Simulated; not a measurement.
# A series in volume scale on Sr

All results are calculated. Periodic Kohn-Sham DFT of a crystal at fixed atoms, scaled to volume_scale times the given cell; pressure positive in compression, energy less spherical unpolarised free atoms, largest_vzz the field gradient of largest size among the nuclei.

The cell before it is scaled or strained (space group Im-3m, No. 229):
```
Sr
1.0
     -2.4250     2.4250     2.4250
      2.4250    -2.4250     2.4250
      2.4250     2.4250    -2.4250
Sr
1
Direct
  0.00000 0.00000 0.00000
```

Settings of every row: method all-electron LAPW; functional PBE; relativity scalar; k mesh 12x12x12; filling fermi-dirac; smearing width 0.05 eV; basis error target 0.25 meV/atom; nucleus gaussian.

Atom start moment: 0 on all atoms.

Limits: the cell was measured well above room temperature.

| row | volume scale | V (Å³/atom) | energy less free atoms (eV/atom) | pressure (GPa) |
| --- | --- | --- | --- | --- |
| 1 | 0.9405 | 53.648 | -1.6111 | 0.05 |
| 2 | 0.97 | 55.331 | -1.6098 | -0.292 |
| 3 | 1 | 57.042 | ? | ? |
| 4 | 1.03 | 58.753 | -1.5973 | -0.848 |
| 5 | 1.06 | 60.465 | -1.5871 | -1.07 |

Question: what energy less free atoms and pressure should row 3 give?

Worked fit of energy less free atoms. Take u = (V_r/V)^(2/3) − 1 with V_r = 57.042 Å³ an atom, which is twice the finite (Eulerian) strain; such expansions in the strain, on which the Birch-Murnaghan equation of state is built, carry the rest volume and the bulk modulus. The shown rows have u = 0.04174, 0.02051, -0.01951, -0.03811. Least squares give energy less free atoms = −1.60502 − 0.3155 × u + 4.067 × u² eV/atom; a straight line predicts inner rows, each left out in turn, worse (root mean square 0.0037 against 4.4e-05 eV/atom). All shown rows lie on it to the printed digit. Its lowest point lies at u = 0.0388, or V = 53.88 Å³ an atom, and the curvature there gives the bulk modulus at fixed shape and fractions, B = (4/9)(1 + u)² E″(u)/V = 11.6 GPa. The withheld row has u = 0, so the fit gives −1.60502 − 0.3155 × (0) + 4.067 × (0)² = -1.6050 eV/atom.

The calculation gave -1.6051 eV/atom. The fit lies 0.0001 eV/atom (0.42 % of the column's range) above it, one unit of the last digit.

Worked fit of pressure. Take u = (V_r/V)^(2/3) − 1 with V_r = 57.042 Å³ an atom, which is twice the finite (Eulerian) strain; such expansions in the strain, on which the Birch-Murnaghan equation of state is built, carry the rest volume and the bulk modulus. The shown rows have u = 0.04174, 0.02051, -0.01951, -0.03811. Least squares give pressure = −0.591 + 13.891 × u + 34.92 × u² GPa; a straight line predicts inner rows, each left out in turn, worse (root mean square 0.032 against 0.0017 GPa). The rows lie off it by 0.000, -0.001, 0.001, 0.000. The pressure vanishes at u = 0.0388, or V = 53.88 Å³ an atom, and there the bulk modulus at fixed shape and fractions is B = −V dP/dV = (2/3)(1 + u) dP/du = 11.5 GPa. The withheld row has u = 0, so the fit gives −0.591 + 13.891 × (0) + 34.92 × (0)² = -0.591 GPa.

The calculation gave -0.591 GPa. The fit meets it to the printed digit.

Cost: 5 timed runs behind this needed 4.4 to 6.8 s of wall time each (median 4.5 s), on one thread of AMD EPYC 7R43 (Zen 3). Launch command: `dft run input.yaml --threads 1 --pin off --max-ram 2048MiB --backend cpu --events-out ev --progress --plain --runs-dir out`. The hosts were shared, so the times are rough. The program was a development build.
